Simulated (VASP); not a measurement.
# SiO2: core levels with LDA

The system is SiO2.

```
Si O
1.0
     4.91656    0.00000    0.00000
    -2.45828    4.25786    0.00000
     0.00000    0.00000    5.43163
Si O
3 6
Direct
  0.46880 0.00000 0.66667
  0.53120 0.53120 0.00000
  0.00000 0.46880 0.33333
  0.73144 0.14454 0.45218
  0.85546 0.58690 0.11885
  0.41310 0.26856 0.78551
  0.26856 0.41310 0.21449
  0.58690 0.85546 0.88115
  0.14454 0.73144 0.54782
```

The cell comes from a database or a generator and needn't be the stable form of this composition.

- Program: VASP 6.6.1
- Task: core levels
- Functional: LDA
- Potentials or basis: VASP PAW LDA potentials, release 64 (Si, O)
- Cutoff: 520 eV
- k mesh: 5 × 5 × 4
- Occupations: gaussian, width 0.02 eV
- Spin: no spin polarisation
- Further INCAR settings: ALGO = Fast; EDIFF = 1e-07

```yaml
Pressure: -1.3 GPa
Largest_force: 0.034 eV/Å
Band_gap_on_the_k_mesh: 5.72 eV, indirect (least direct gap 6.03 eV)
```

Forces on the atoms (eV/Å):
```
Si   0.019  0.000  0.000
Si  -0.010 -0.017  0.000
Si  -0.010  0.017  0.000
O   -0.017  0.029  0.003
O   -0.016 -0.030  0.003
O    0.034  0.001  0.003
O   -0.016  0.030 -0.003
O   -0.017 -0.029 -0.003
O    0.034 -0.001 -0.003
```

Stress tensor (GPa, compression positive):
```
-1.21  0.00  0.00
 0.00 -1.21  0.00
 0.00  0.00 -1.48
```

Levels at points of the mesh, in eV from the valence-band top:
```
           k point  band 21  band 22  band 23  band 24  band 25  band 26  band 27  band 28
(0.00, 0.00, 0.00)    -1.00    -0.67    -0.31    -0.31     5.72     8.98     8.98     9.44
(0.00, 0.00, 0.50)    -1.21    -0.20    -0.20    -0.08     7.66     7.66     8.67     9.41
```

Core levels (eV, on the scale of the bands):
| atom | levels |
| --- | --- |
| 1 Si | 1s -1767.7, 2s -130.4, 2p -87.4 |
| 2 Si | 1s -1767.7, 2s -130.4, 2p -87.4 |
| 3 Si | 1s -1767.7, 2s -130.4, 2p -87.4 |
| 4 O | 1s -498.2 |
| 5 O | 1s -498.2 |
| 6 O | 1s -498.2 |

Run time: 58 s on 1 thread of Intel(R) Xeon(R) Platinum 8375C CPU @ 2.90GHz (Ice Lake), with other jobs on the host, peak memory 0.2 GiB.

Caveat: an odd mesh through Γ misses points on the zone boundary, where band edges often lie. Expect the measured gap to be larger: semilocal functionals such as LDA lack the derivative discontinuity.
